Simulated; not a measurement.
The system is SiO2.

```
Si O
1.0
     4.91497    0.00000    0.00000
    -2.45748    4.25649    0.00000
     0.00000    0.00000    5.43130
Si O
3 6
Direct
  0.46891 0.00000 0.33333
  0.00000 0.46891 0.66667
  0.53109 0.53109 0.00000
  0.85583 0.58661 0.88178
  0.73078 0.14417 0.54844
  0.41339 0.26922 0.21511
  0.14417 0.73078 0.45156
  0.58661 0.85583 0.11822
  0.26922 0.41339 0.78489
```

The cell comes from a database or a generator and needn't be the stable form of this composition.

Program: an electronic-structure code. Alike in all runs: no spin polarisation; cell as given; k mesh 6 × 6 × 5; smearing fermi-dirac 0.05 eV. Hardware: 4 threads of Arm Neoverse V1, on a shared host.

Q: Order these runs on this cell by their wall time, lowest first.
A. task band structure; level PBE; potentials or basis NC; cutoff (eV) 1240; points for each segment of the path 10
B. task band structure; level PBEsol; potentials or basis built-in PAW; cutoff (eV) 420; points for each segment of the path 10
C. task single point; level PBE; potentials or basis built-in PAW; cutoff (eV) 800

A: C (5.4 s), B (21 s), A (57 s).
